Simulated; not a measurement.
# Cr (P-1): a series of runs

The runs below take Cr through single point, with PBE.

Everything below comes from runs of the program. Logs are shortened: lines on timing, memory, paths and dates and some standing lists are left out, and cuts for length are marked.

**1. The cell of the first run**

The typed cell holds 1 atom: a = 2.564 Å, b = 2.575 Å, c = 2.614 Å, α = 60.73°, β = 61.16°, γ = 60.86°.

This isn't the form of Cr at room conditions, which is bcc.

**2. Single point, PBE (cell sheared at random, sigma 0.01, atoms nudged by 0.01 Å)**

Contents of input.yaml:

```yaml
crystal:
  lattice:
    - [-0.01742837, 1.81563267, 1.81065737]
    - [1.83100899, -0.01704057, 1.81026957]
    - [1.85589832, 1.84013421, -0.04192991]
  atoms:
    - { symbol: Cr, position: [0.0, 0.0, 0.0] }
hamiltonian:
  xc: pbe
  pseudopotentials: { kind: paw }
kpoints:
  mp_grid: { grid: [12, 12, 12] }
scf:
  occupations: { method: fermi_dirac, width: 0.05 }
output:
  forces: true
  stress: true
  eigenvalues: true
```

Potentials or basis: built-in PAW.

On the command line:

```console
dft run input.yaml --threads 2 --pin off --max-ram 5632MiB --backend cpu --events-out ev --progress --plain --runs-dir out
```

Log:

```text
Warning: RAYON_NUM_THREADS=2 ignored (pool sized by the plan → 2); use --threads N
Engine: dft, aarch64-unknown-linux-gnu
Pseudopotentials: kind: paw
Pseudopotential: Cr, paw, valence charge 14, recommended cutoff 420 eV (normal), Cr.paw
Functional definition: PBE
  parameter kappa = 0.804
  parameter beta = 0.06672455060314922
  exchange = pbe_x(kappa = kappa, mu = beta*pi^2/3)
  correlation = pbe_c(beta = beta)
Crystal: 1 atoms, lattice volume = 12.455 Å³
Basis set: ecut = 420 eV, 259 PW (Γ), exchange–correlation on 36×36×36 points (8 copies of the dense FFT grid, shifted against one another)
Bands: 11, of which v1, the nominal top of the filled ones, is band 7 counted from 1 (6 counted from 0)
Symmetry: 2 space group operations
Space group: P-1 (ITA 2), of the structure as read, at distance tolerance 2.3e-5 Å
k-points: 868 of 1728
Non-local potential: Cr, projectors of the file, l = 0: 3, l = 1: 2, l = 2: 3, l = 3: 1
PAW form: soft (Blöchl's): semilocal exchange-correlation on the pseudo side does not see the compensation charge
PAW one-centre angular grid: Cr, 590 points (default); XC on 64 Gauss nodes
Initial density: superposition of atomic densities (neutral atoms: chi_scale 0, normalization atom), corrected by the library's trained network
Initial wavefunctions: pseudopotential atomic-orbital guess
Functional: x = pbe(κ = 0.804, μ = 0.2195149727645171), c = pbe(β = 0.06672455060314922)
SCF iter   1: F=—  HF=-3377.336367 eV  |F-HF|=—  |Δ(HF+E_count)|=         —  Δρ=6.67e-3  dr2=3.07e-3  ethr=1.77e-3  ⟨swp⟩=3.9  Hψ=46607  notcnv=0
preconditioner: auto → none  [metal: Δε(μ)=0.002 eV  Ē_g=6.700 eV  σ=0.050 eV  W_gap=0.01  n_scr=0 (ndim 8)  ℏωp=25.8 eV  f_vac=0.000  D(μ)=1.85/eV (n_scr^D=26)]
SCF iter   2: F=—  HF=-3377.336249 eV  |F-HF|=—  |Δ(HF+E_count)|=   1.19e-4  Δρ=3.94e-3  dr2=8.97e-4  ethr=2.20e-5  ⟨swp⟩=3.0  Hψ=24667  notcnv=0  defer=18
SCF iter   3: F=—  HF=-3377.336043 eV  |F-HF|=—  |Δ(HF+E_count)|=   2.06e-4  Δρ=1.77e-3  dr2=1.27e-4  ethr=6.41e-6  ⟨swp⟩=3.0  Hψ=17914  notcnv=0  defer=18
SCF iter   4: F=—  HF=-3377.336075 eV  |F-HF|=—  |Δ(HF+E_count)|=   3.14e-5  Δρ=4.47e-4  dr2=6.66e-6  ethr=9.10e-7  ⟨swp⟩=1.0  Hψ=9562  notcnv=0  defer=18
SCF iter   5: F=—  HF=-3377.336076 eV  |F-HF|=—  |Δ(HF+E_count)|=   1.92e-6  Δρ=6.11e-5  dr2=9.20e-8  ethr=4.76e-8  ⟨swp⟩=1.4  Hψ=10235  notcnv=0  defer=18
SCF iter   6: F=-3377.336077 eV  HF=-3377.336077 eV  |F-HF|=4.64e-11  |Δ(HF+E_count)|=   8.12e-8  Δρ=5.64e-6  dr2=1.07e-9  ethr=6.57e-10  ⟨swp⟩=2.1  Hψ=30381  notcnv=0
SCF 1 converged in 6 iterations: F = -3377.336077 eV  dr2 = 1.07e-9
SCF converged after 6 iterations
Free energy (F): -3377.336077 eV
Harris-Foulkes:  -3377.336077 eV  (|F-HF|=4.64e-11)
Internal energy: -3377.321105 eV  (E = F + TS)
E sigma→0 (E₀):  -3377.328591 eV
Entropy (-TS):   -0.014972 eV (-14.972 meV/atom)
Fermi energy:    17.574166 eV
--- Per-component energies (eV) ---
  E_band       = -164.754802
  E_kinetic    = 341.900690
  E_local      = -1242.752743  (includes V_loc(G=0)·N_el)
  E_nonlocal   = 78.617687
  E_hartree    = 537.179491
  E_xc         = -139.465281
  E_vxc        = -177.886317  (∫ρ·V_xc dr)
  E_paw        = -1194.673222  (= ΣΔE_a)
  E_vpaw       = -238.992972  (= ΣTr[D̂ρ^β])
  E_aug_tail   = 0.000332  (compensation charges beyond the density's cutoff)
  E_ewald      = -1758.128058
  E_smearing   = -0.014972  (= −TS)
  E_closure    = 0.000000  (closes the sum)
  Σ components = -3377.336077   (vs F -3377.336077, Δ=0.00e0)
--- Forces (eV/Å), atoms counted from 1 ---
  atom   1  Cr     0.00000000     0.00000000     0.00000000
  max |Σ_I F_I| component: 0.00e0 eV/Å
--- Stress (GPa, compression-positive) ---
       -8.609827       0.039870      -2.026995
        0.039870     -10.502765      -2.091899
       -2.026995      -2.091899     -11.369306
  P = ⅓ Tr σ = -10.1606 GPa (-101.606 kbar)
--- Band table (eV; the first three rows and the last of 868) ---
  k-point 0: bands = ["-53.9363", "-24.8734", "-24.8367", "-24.8163", "10.1801", "16.9772", "17.1574", "17.3440", "18.7745", "18.8739", "37.0036"]
  k-point 1: bands = ["-53.9276", "-24.9203", "-24.8424", "-24.8220", "10.4396", "16.8714", "17.2203", "17.4158", "18.7475", "18.8412", "36.8607"]
  k-point 2: bands = ["-53.9039", "-25.0483", "-24.8574", "-24.8375", "11.1750", "16.6167", "17.3369", "17.5539", "18.7517", "18.8254", "35.2491"]
  k-point 867: bands = ["-53.7795", "-25.5837", "-24.9664", "-24.9505", "13.8296", "16.9220", "17.0981", "18.4996", "19.8960", "20.0585", "26.6221"]
```

Run time: 2.8 s. Hardware: 2 threads of Arm Neoverse V2, shared host; peak memory 0.4 GiB.

Results:

| Property | Result |
| --- | --- |
| Free energy | -3377.3361 eV |
| Pressure | -10.2 GPa |
| Band gap on the k mesh | none (metal or under the smearing width) |

Stress tensor (GPa, compression positive):
```
 -8.61   0.04  -2.03
  0.04 -10.50  -2.09
 -2.03  -2.09 -11.37
```

Levels at points of the mesh, in eV from the Fermi level:
```csv
k point,band 5,band 6,band 7,band 8,band 9,band 10
"(0.00, 0.00, 0.00)",-7.39,-0.60,-0.42,-0.23,1.20,1.30
"(0.00, 0.00, -0.50)",-3.78,-0.59,-0.35,0.42,2.30,2.36
"(0.00, -0.50, 0.00)",-3.75,-0.74,-0.31,0.71,2.29,2.45
"(0.00, -0.50, -0.50)",-3.89,-3.07,2.33,2.65,2.68,3.29
"(-0.50, 0.00, 0.00)",-3.75,-0.67,-0.38,0.71,2.26,2.47
"(-0.50, 0.00, -0.50)",-3.89,-3.09,2.33,2.62,2.71,3.49
"(-0.50, -0.50, 0.00)",-3.89,-3.10,2.31,2.64,2.71,3.56
"(-0.50, -0.50, -0.50)",-3.74,-0.65,-0.48,0.93,2.32,2.48
```

Caveat: the run has no spin polarisation. Spin polarisation is off, so any magnetic state and its effect on volume and gap are missing.

**3. Single point, PBE, collinear spin, ferromagnetic start (cell sheared at random, sigma 0.01, atoms nudged by 0.01 Å)**

input.yaml: that of step 2 with these lines changed.

```diff
@@ -6,3 +6,3 @@
   atoms:
-    - { symbol: Cr, position: [0.0, 0.0, 0.0] }
+    - { symbol: Cr, position: [0.0, 0.0, 0.0], spin: 3.0 }
 hamiltonian:
@@ -10,2 +10,4 @@
   pseudopotentials: { kind: paw }
+magnetization:
+  spin_polarized: true
 kpoints:
```

Potentials or basis: built-in PAW.

On the command line:

```console
dft run input.yaml --threads 2 --pin off --max-ram 5632MiB --backend cpu --events-out ev --progress --plain --runs-dir out
```

Wall time 12 s (2 threads of Arm Neoverse V2, shared host); peak memory 0.53 GiB.

It converged, with:

* Free energy: -3377.3361 eV
* Pressure: -10.2 GPa
* Band gap on the k mesh: none (metal or under the smearing width)
* Net moment: 0.00 μB per cell
* Absolute moment: 0.00 μB per cell

Stress tensor (GPa, compression positive):
```
 -8.61   0.04  -2.03
  0.04 -10.50  -2.09
 -2.03  -2.09 -11.37
```

Levels at points of the mesh, in eV from the Fermi level:
Spin up:
```tsv
k point	band 4	band 5	band 6	band 7	band 8	band 9	band 10	band 11
(0.00, 0.00, 0.00)	-42.39	-7.39	-0.60	-0.42	-0.23	1.20	1.30	19.43
(0.00, 0.00, -0.50)	-42.47	-3.78	-0.59	-0.35	0.42	2.30	2.36	8.48
(0.00, -0.50, 0.00)	-42.50	-3.75	-0.74	-0.31	0.71	2.29	2.45	8.81
(0.00, -0.50, -0.50)	-42.64	-3.89	-3.07	2.33	2.65	2.68	3.29	11.57
(-0.50, 0.00, 0.00)	-42.50	-3.75	-0.67	-0.38	0.71	2.26	2.47	8.81
(-0.50, 0.00, -0.50)	-42.65	-3.89	-3.09	2.33	2.62	2.71	3.49	11.76
(-0.50, -0.50, 0.00)	-42.67	-3.89	-3.10	2.31	2.64	2.71	3.56	11.82
(-0.50, -0.50, -0.50)	-42.52	-3.74	-0.65	-0.48	0.93	2.32	2.48	9.05
```
Spin down:
```
              k point  band 5  band 6  band 7  band 8  band 9  band 10
   (0.00, 0.00, 0.00)   -7.39   -0.60   -0.42   -0.23    1.20     1.30
  (0.00, 0.00, -0.50)   -3.78   -0.59   -0.35    0.42    2.30     2.36
  (0.00, -0.50, 0.00)   -3.75   -0.74   -0.31    0.71    2.29     2.45
 (0.00, -0.50, -0.50)   -3.89   -3.07    2.33    2.65    2.68     3.29
  (-0.50, 0.00, 0.00)   -3.75   -0.67   -0.38    0.71    2.26     2.47
 (-0.50, 0.00, -0.50)   -3.89   -3.09    2.33    2.62    2.71     3.49
 (-0.50, -0.50, 0.00)   -3.89   -3.10    2.31    2.64    2.71     3.56
(-0.50, -0.50, -0.50)   -3.74   -0.65   -0.48    0.93    2.32     2.48
```

Caveat: the starting moments collapsed, and a magnetic state may lie lower; the starting moments weren't kept.

**4. Single point, PBE, collinear spin, random start (cell sheared at random, sigma 0.01, atoms nudged by 0.01 Å)**

input.yaml: that of step 3 with these lines changed.

```diff
@@ -6,3 +6,3 @@
   atoms:
-    - { symbol: Cr, position: [0.0, 0.0, 0.0], spin: 3.0 }
+    - { symbol: Cr, position: [0.0, 0.0, 0.0], spin: -1.14 }
 hamiltonian:
```

On the command line:

```console
dft run input.yaml --threads 2 --pin off --max-ram 5632MiB --backend cpu --events-out ev --progress --plain --runs-dir out
```

It took 24 s on 2 threads of Arm Neoverse V2, shared host; peak memory 0.52 GiB.

It converged, with:

```yaml
Free_energy: -3377.3361 eV
Pressure: -10.2 GPa
Band_gap_on_the_k_mesh: none (metal or under the smearing width)
Net_moment: 0.00 μB per cell
Absolute_moment: 0.00 μB per cell
```

Stress tensor (GPa, compression positive):
```
 -8.61   0.04  -2.03
  0.04 -10.50  -2.09
 -2.03  -2.09 -11.37
```

Levels at points of the mesh, in eV from the Fermi level:
Spin up:
```tsv
k point	band 4	band 5	band 6	band 7	band 8	band 9	band 10	band 11
(0.00, 0.00, 0.00)	-42.39	-7.39	-0.60	-0.42	-0.23	1.20	1.30	19.43
(0.00, 0.00, -0.50)	-42.47	-3.78	-0.59	-0.35	0.42	2.30	2.36	8.48
(0.00, -0.50, 0.00)	-42.50	-3.75	-0.74	-0.31	0.71	2.29	2.45	8.81
(0.00, -0.50, -0.50)	-42.64	-3.89	-3.07	2.33	2.65	2.68	3.29	11.57
(-0.50, 0.00, 0.00)	-42.50	-3.75	-0.67	-0.38	0.71	2.26	2.47	8.81
(-0.50, 0.00, -0.50)	-42.65	-3.89	-3.09	2.33	2.62	2.71	3.49	11.76
(-0.50, -0.50, 0.00)	-42.67	-3.89	-3.10	2.31	2.64	2.71	3.56	11.82
(-0.50, -0.50, -0.50)	-42.52	-3.74	-0.65	-0.48	0.93	2.32	2.48	9.05
```
Spin down:
```tsv
k point	band 5	band 6	band 7	band 8	band 9	band 10
(0.00, 0.00, 0.00)	-7.39	-0.60	-0.42	-0.23	1.20	1.30
(0.00, 0.00, -0.50)	-3.78	-0.59	-0.35	0.42	2.30	2.36
(0.00, -0.50, 0.00)	-3.75	-0.74	-0.31	0.71	2.29	2.45
(0.00, -0.50, -0.50)	-3.89	-3.07	2.33	2.65	2.68	3.29
(-0.50, 0.00, 0.00)	-3.75	-0.67	-0.38	0.71	2.26	2.47
(-0.50, 0.00, -0.50)	-3.89	-3.09	2.33	2.62	2.71	3.49
(-0.50, -0.50, 0.00)	-3.89	-3.10	2.31	2.64	2.71	3.56
(-0.50, -0.50, -0.50)	-3.74	-0.65	-0.48	0.93	2.32	2.48
```

Caveat: the starting moments weren't kept.

**5. Single point, PBE, collinear spin, ferromagnetic start (cell sheared at random, sigma 0.01, atoms nudged by 0.01 Å)**

input.yaml: that of step 4 with these lines changed.

```diff
@@ -6,3 +6,3 @@
   atoms:
-    - { symbol: Cr, position: [0.0, 0.0, 0.0], spin: -1.14 }
+    - { symbol: Cr, position: [0.0, 0.0, 0.0], spin: 4.5 }
 hamiltonian:
@@ -20 +20,5 @@
   eigenvalues: true
+  write_density: true
+  write_potential: true
+  elf: true
+  volumetric_format: npy
```

On the command line:

```console
dft run input.yaml --threads 2 --pin off --max-ram 5632MiB --backend cpu --events-out ev --progress --plain --runs-dir out
```

It took 14 s on 2 threads of Arm Neoverse V2, shared host; peak memory 0.54 GiB.

Results (log left out):

```
Free energy            : -3377.3361 eV
Pressure               : -10.2 GPa
Band gap on the k mesh : none (metal or under the smearing width)
Net moment             : 0.00 μB per cell
Absolute moment        : 0.00 μB per cell
```

Stress tensor (GPa, compression positive):
```
 -8.61   0.04  -2.03
  0.04 -10.50  -2.09
 -2.03  -2.09 -11.37
```

Levels at points of the mesh, in eV from the Fermi level:
Spin up:
```csv
k point,band 4,band 5,band 6,band 7,band 8,band 9,band 10,band 11
"(0.00, 0.00, 0.00)",-42.39,-7.39,-0.60,-0.42,-0.23,1.20,1.30,19.43
"(0.00, 0.00, -0.50)",-42.47,-3.78,-0.59,-0.35,0.42,2.30,2.36,8.48
"(0.00, -0.50, 0.00)",-42.50,-3.75,-0.74,-0.31,0.71,2.29,2.45,8.81
"(0.00, -0.50, -0.50)",-42.64,-3.89,-3.07,2.33,2.65,2.68,3.29,11.57
"(-0.50, 0.00, 0.00)",-42.50,-3.75,-0.67,-0.38,0.71,2.26,2.47,8.81
"(-0.50, 0.00, -0.50)",-42.65,-3.89,-3.09,2.33,2.62,2.71,3.49,11.76
"(-0.50, -0.50, 0.00)",-42.67,-3.89,-3.10,2.31,2.64,2.71,3.56,11.82
"(-0.50, -0.50, -0.50)",-42.52,-3.74,-0.65,-0.48,0.93,2.32,2.48,9.05
```
Spin down:
| k point | band 5 | band 6 | band 7 | band 8 | band 9 | band 10 |
| --- | --- | --- | --- | --- | --- | --- |
| (0.00, 0.00, 0.00) | -7.39 | -0.60 | -0.42 | -0.23 | 1.20 | 1.30 |
| (0.00, 0.00, -0.50) | -3.78 | -0.59 | -0.35 | 0.42 | 2.30 | 2.36 |
| (0.00, -0.50, 0.00) | -3.75 | -0.74 | -0.31 | 0.71 | 2.29 | 2.45 |
| (0.00, -0.50, -0.50) | -3.89 | -3.07 | 2.33 | 2.65 | 2.68 | 3.29 |
| (-0.50, 0.00, 0.00) | -3.75 | -0.67 | -0.38 | 0.71 | 2.26 | 2.47 |
| (-0.50, 0.00, -0.50) | -3.89 | -3.09 | 2.33 | 2.62 | 2.71 | 3.49 |
| (-0.50, -0.50, 0.00) | -3.89 | -3.10 | 2.31 | 2.64 | 2.71 | 3.56 |
| (-0.50, -0.50, -0.50) | -3.74 | -0.65 | -0.48 | 0.93 | 2.32 | 2.48 |

Caveat: the starting moments collapsed, and a magnetic state may lie lower; the starting moments weren't kept.
